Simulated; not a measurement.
# SnPbO₃ under compression: one row to predict

It was relaxed at this level from a Materials Project cell.

Computed with DFT PBE, scalar-relativistic, plane waves, PAW. Cutoff 420 eV, Γ-centred 8×8×8 mesh (5-atom cell), Gaussian smearing of 0.02 eV, no spin polarisation.

```cif
data_structure
_symmetry_space_group_name_H-M 'P 1'
_symmetry_Int_Tables_number 1
_cell_length_a 4.1234
_cell_length_b 4.1234
_cell_length_c 4.1234
_cell_angle_alpha 90.000
_cell_angle_beta 90.000
_cell_angle_gamma 90.000
_cell_volume 70.11
loop_
_atom_site_label
_atom_site_type_symbol
_atom_site_fract_x
_atom_site_fract_y
_atom_site_fract_z
_atom_site_occupancy
Sn1 Sn 0.50000 0.50000 0.50000 1
Pb1 Pb 0.00000 0.00000 0.00000 1
O1 O 0.50000 0.50000 0.00000 1
O2 O 0.50000 0.00000 0.50000 1
O3 O 0.00000 0.50000 0.50000 1
```

The cell was set to several volumes, with shape and atoms relaxed at each where symmetry leaves them free. Pressure is positive in compression, and energies count from the lowest row.

| row | V (Å³/atom) | P (GPa) | ΔE (meV/atom) | gap on mesh (eV) |
| --- | --- | --- | --- | --- |
| 1 | 12.339 | 25.37 | 117.6 | 2.69 |
| 2 | 12.760 | ? | ? | ? |
| 3 | 13.180 | 10.48 | 25.8 | 1.83 |
| 4 | 13.601 | 4.77 | 6.1 | 1.42 |
| 5 | 14.022 | -0.02 | 0.0 | 1.04 |
| 6 | 14.442 | -4.03 | 5.4 | 0.69 |
| 7 | 14.863 | -7.38 | 20.5 | 0.36 |
| 8 | 15.424 | -10.89 | 52.9 | 0.00 |

Problem. Find B = −V·ΔP/ΔV from rows 4 and 6 and from rows 1 and 3, and from the two its slope B′ and its value B0 at zero pressure.

Solution. Rows 4 and 6 give −(13.601 + 14.442)/2 × (-4.03 − (4.77))/(14.442 − 13.601) = 146.7 GPa at a mean pressure of 0.37 GPa. Rows 1 and 3 give −(12.339 + 13.180)/2 × (10.48 − (25.37))/(13.180 − 12.339) = 225.9 GPa at a mean pressure of 17.93 GPa. So B′ = (225.9 − 146.7)/(17.93 − (0.37)) = 4.51 and B0 = 146.7 − 4.51 × (0.37) = 145.0 GPa. A third-order Birch–Murnaghan fit to all the energies gives B0 = 145.5 GPa and B′ = 4.9.

Problem. Estimate the pressure and energy of row 2.

Solution. From row 5, V0 = 14.022 × (1 + (-0.02)/145.0) = 14.020 Å³/atom. Murnaghan's form P = (B0/B′)·[(V0/V)^B′ − 1] gives (145.0/4.51) × [(14.020/12.760)^4.51 − 1] = 17.01 GPa; the computed pressure is 17.27 GPa, so the estimate is off by -0.26 GPa. The work of compression from row 3, with the mean of the two pressures, gives ΔE = 25.8 + (17.01 + 10.48)/2 × (13.180 − 12.760)/160.2 × 1000 = 61.8 meV/atom (1 eV/Å³ = 160.2 GPa); the computed value is 62.0 meV/atom. Its gap on the mesh is 2.27 eV.

These runs have no spin–orbit coupling, which can matter for Pb. Kohn–Sham gaps at this level usually fall short of measured ones. The missing spin–orbit coupling can work the other way here. All volumes keep the k mesh of the relaxed cell. Symmetry constrained the relaxation, so the result can be a saddle point.

Wall-clock times with 5 atoms in the input, where recorded: PBE single point (7 runs), 3.8 to 5 s each; PBE cell relaxation, 24 s. They ran on one thread of Intel Xeon Platinum 8175M (Skylake/Cascade Lake). Launch command: `dft run input.yaml --threads 1 --pin off --max-ram 2560MiB --backend cpu --events-out ev --progress --plain --runs-dir out`. Each time covers all that its run computed. The hosts were shared, and the program was a development build.
